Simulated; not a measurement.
Varying the input for Cd₂SeS

The reference input for the program (plane-wave DFT with PAW):

```yaml
crystal:
  lattice:
    - [4.2976524075, 0.0, 0.0]
    - [-2.1488262038, 3.7218761616, 0.0]
    - [0.0, 0.0, 7.0078730001]
  atoms:
    - { symbol: Cd, position: [0.0, 0.0, 0.490227] }
    - { symbol: Cd, position: [0.33333333, 0.66666667, 0.009644] }
    - { symbol: Se, position: [0.33333333, 0.66666667, 0.625746] }
    - { symbol: S, position: [0.0, 0.0, 0.122382] }
basis:
  ecutwfc: 420
kpoints:
  mp_grid: { grid: [6, 6, 2] }
hamiltonian:
  xc: pbe
scf:
  occupations: { method: gaussian, width: 0.1 }
output:
  forces: true
  stress: true
  eigenvalues: true
```

Command:

```bash
dft run input.yaml --threads 1 --pin off --max-ram 1331MiB --backend cpu --events-out ev --progress --plain --runs-dir out
```

The run converges in 7 SCF iterations on 14 irreducible k-points: pressure -0.31 GPa, largest force 0.043 eV/Å, gap on the sampled k-points 0.68 eV.

The inputs are trials, many of them unsound on purpose. Their numbers show the effect of the settings and aren't properties of the material. Each trial's input is given as a difference from the reference's; energies are extrapolated to zero smearing where there is one, and pressure is positive in compression. Charged cells sit in a uniform background, and their pressures hang on that convention.

**Question.** Trial 1:

```diff
 hamiltonian:
-  xc: pbe
+  xc: rpbe
```

What does the program give?

**Answer.** The run converges in 7 SCF iterations on 14 irreducible k-points: pressure 1.63 GPa, largest force 0.043 eV/Å, gap on the sampled k-points 0.86 eV. Forces of RPBE on these PAW sets can be off by 10 %.

**Question.** Trial 2:

```diff
 kpoints:
-  mp_grid: { grid: [6, 6, 2] }
+  mp_grid: { grid: [3, 3, 1], shift: [0.1, 0.29, 1.0] }
 scf:
-  occupations: { method: gaussian, width: 0.1 }
+  occupations: { method: fixed }
```

What does the program give?

**Answer.** The program refuses the input:

```text
Error: invalid value for `kpoints.mp_grid.shift`: each number counts steps of the mesh from Γ, half a step is 0.5 and a whole step moves no point: type 0.5 for a flag of 1, and leave whole steps out of any other number: each must be finite and in (-1, 1); got [0.1, 0.29, 1]
```

Next try, with these keys changed back:

```diff
 kpoints:
-  mp_grid: { grid: [3, 3, 1], shift: [0.1, 0.29, 1.0] }
+  mp_grid: { grid: [6, 6, 2] }
```

The run converges in 7 SCF iterations on 14 irreducible k-points: the reference's energy to 0.01 meV per atom, pressure -0.31 GPa, largest force 0.043 eV/Å, gap on the sampled k-points 0.68 eV.

**Question.** Trial 3:

```diff
 kpoints:
-  mp_grid: { grid: [6, 6, 2] }
+  mp_grid: { kspacing: 1.4 }
```

What happens?

**Answer.** The run converges in 8 SCF iterations on 2 irreducible k-points: energy 212 meV per atom above the reference, pressure 0.54 GPa, largest force 0.260 eV/Å, gap on the sampled k-points 0.58 eV.

**Question.** Trial 4:

```diff
 hamiltonian:
-  xc: pbe
+  xc: pw92
```

How does this run end?

**Answer.** The run converges in 7 SCF iterations on 14 irreducible k-points: pressure -4.84 GPa, largest force 0.024 eV/Å, gap on the sampled k-points 0.41 eV.

**Question.** Trial 5:

```diff
 basis:
+  ecutrho_ratio: 6
 hamiltonian:
+  dispersion: d3bj
 scf:
+  max_iter: 300
```

How does this run end?

**Answer.** The run converges in 7 SCF iterations on 14 irreducible k-points: pressure -2.22 GPa, largest force 0.044 eV/Å, gap on the sampled k-points 0.68 eV.

**Question.** Trial 6 (strained):

```diff
 crystal:
   lattice:
-    - [4.2976524075, 0.0, 0.0]
-    - [-2.1488262038, 3.7218761616, 0.0]
-    - [0.0, 0.0, 7.0078730001]
+    - [4.2879722243, 0.101217387, 0.0380394577]
+    - [-2.0563292838, 3.6273638732, -0.0228584265]
+    - [0.0620282106, -0.0072278347, 7.4823352445]
 hamiltonian:
+  dispersion: d3bj
```

What does the program give?

**Answer.** The run converges in 7 SCF iterations on 40 irreducible k-points: pressure -3.73 GPa, largest force 0.312 eV/Å, gap on the sampled k-points 0.38 eV.

**Question.** Trial 7:

```diff
 crystal:
   atoms:
-    - { symbol: Cd, position: [0.0, 0.0, 0.490227] }
+    - { symbol: Cd, position: [0.0, 0.0, 0.490227], spin: 3.0 }
 basis:
-  ecutwfc: 420
+  ecutwfc: 0
 kpoints:
-  mp_grid: { grid: [6, 6, 2] }
+  mp_grid: { grid: [3, 3, 1] }
+  band_path: { path: [VBM, CBM], npoints: 5 }
 hamiltonian:
-  xc: pbe
+  xc: pw92
 scf:
-  occupations: { method: gaussian, width: 0.1 }
+  occupations: { method: fixed }
+  lower_state_search: "off"
+  max_iter: 64
 output:
+  populations: true
+magnetization:
+  spin_polarized: true
```

What does the program give?

**Answer.** The program refuses the input:

```text
Error: invalid value for `basis.ecutwfc`: must be finite and > 0; got 0 eV
```

Next try, with these keys changed back:

```diff
 basis:
-  ecutwfc: 0
+  ecutwfc: 420
```

The program refuses the input:

```text
Error: inconsistent input (scf.occupations.method, magnetization): a σ = 0 step fill (method: fixed, or a smearing width below the step floor) with no hard lock on the total moment puts the same N_el/2 bands in each spin channel, which gives a total moment of zero, but the starting moments sum to +3.0000 μB …
```

Next try, with these keys changed back:

```diff
 scf:
-  occupations: { method: fixed }
+  occupations: { method: gaussian, width: 0.1 }
```

The run converges in 15 SCF iterations on 3 irreducible k-points: pressure -4.98 GPa, largest force 0.107 eV/Å, gap on the sampled k-points 0.39 eV, cell moment 0.00 μB. It warns that the starting moments were lost.

**Question.** Trial 8:

```diff
+total_charge: -0.1
 basis:
-  ecutwfc: 420
+  ecutwfc: 450
 kpoints:
-  mp_grid: { grid: [6, 6, 2] }
+  mp_grid: { grid: [7, 1, 3] }
 hamiltonian:
-  xc: pbe
+  xc: blyp
 scf:
-  occupations: { method: gaussian, width: 0.1 }
+  occupations: { method: fixed }
+  n_extra_bands: 3
+  convergence: { dr2_threshold: "1e-4 eV" }
 output:
+  populations: true
```

How does this run end?

**Answer.** The program refuses the input:

```text
Error: inconsistent input (total_charge, scf.occupations.method): -0.1 gives a fractional electron count (62.100) which fixed/explicit occupations and the σ = 0 step fill (a smearing width below the step floor) cannot realise — use a smearing method with a finite width, such as fermi_dirac, or give a charge that leaves a whole count
```

Next try, with these keys changed back:

```diff
 scf:
-  occupations: { method: fixed }
+  occupations: { method: gaussian, width: 0.1 }
```

The run converges in 6 SCF iterations on 11 irreducible k-points: pressure 8.39 GPa (with the neutralising background of the charged cell), largest force 1.209 eV/Å, no gap. It warns that the SCF threshold is loose for the forces; that not every printed level is settled; that the SCF threshold is loose for the stress; that the mesh lowers the symmetry. Forces of BLYP on these PAW sets can be off by 10 %.

**Question.** Trial 9:

```diff
+total_charge: -1
 kpoints:
-  mp_grid: { grid: [6, 6, 2] }
+  mp_grid: { kspacing: 0.91 }
 scf:
-  occupations: { method: gaussian, width: 0.1 }
+  occupations: { method: methfessel_paxton }
+  max_iter: 30
+  convergence: { dr2_threshold: "1e-7 eV" }
 output:
+  dos: {}
```

How does this run end?

**Answer.** The run converges in 10 SCF iterations on 2 irreducible k-points: pressure 4.59 GPa (with the neutralising background of the charged cell), largest force 0.293 eV/Å, no gap. It warns that the SCF threshold is loose for the stress.

**Question.** Trial 10:

```diff
-basis:
-  ecutwfc: 420
+basis: {}
 hamiltonian:
+  hubbard:
+    sites: [{ species: Cd, l: d, u_eff: 4.1 }]
+    projectors: ortho-atomic
 scf:
+  n_extra_bands: 8
+  convergence: { dr2_threshold: "1e-11 eV" }
```

What does the program give?

**Answer.** The run converges in 13 SCF iterations on 14 irreducible k-points: pressure -0.04 GPa, largest force 0.034 eV/Å, gap on the sampled k-points 0.78 eV. Under a U the state reached may not be the lowest.

**Question.** Trial 11:

```diff
 basis:
+  ecutrho_ratio: 12
 kpoints:
-  mp_grid: { grid: [6, 6, 2] }
+  mp_grid: { kspacing: 0.6 }
 scf:
+  lower_state_search: standard
+  mixing: { algorithm: anderson, ndim: 1, preconditioner: kerker_dos }
+  initial_density: { chi_scale: 0, normalization: atom }
+  max_iter: 69
 output:
-  forces: true
-  stress: true
+  forces: false
+  stress: false
```

What happens?

**Answer.** The run converges in 33 SCF iterations on 6 irreducible k-points: energy 42.8 meV per atom above the reference, gap on the sampled k-points 0.65 eV.

**Question.** Trial 12:

```diff
-basis:
-  ecutwfc: 420
+basis: {}
 kpoints:
-  mp_grid: { grid: [6, 6, 2] }
+  mp_grid: { grid: [3, 3, 1] }
 hamiltonian:
+  pseudopotentials: { kind: nc }
```

What happens?

**Answer.** The run converges in 9 SCF iterations on 3 irreducible k-points: at 1170 eV, the cutoff that these potentials take when none is typed, pressure -0.45 GPa, largest force 0.122 eV/Å, gap on the sampled k-points 0.66 eV.

Timing: 13 of the runs behind this (inputs of 4 atoms) took 0.89 to 27 s of wall time each (median 3.4 s), on one thread (processor not recorded). Of these: RPBE single point, 3 s; PBE single point (6 runs), 0.89 to 5.3 s each; BLYP single point, 3.4 s; PBE+D3(BJ) single point (2 runs), 2.9 to 7.5 s each; PBE+U single point, 5.8 s. Each time covers all that its run computed. The program was a development build.
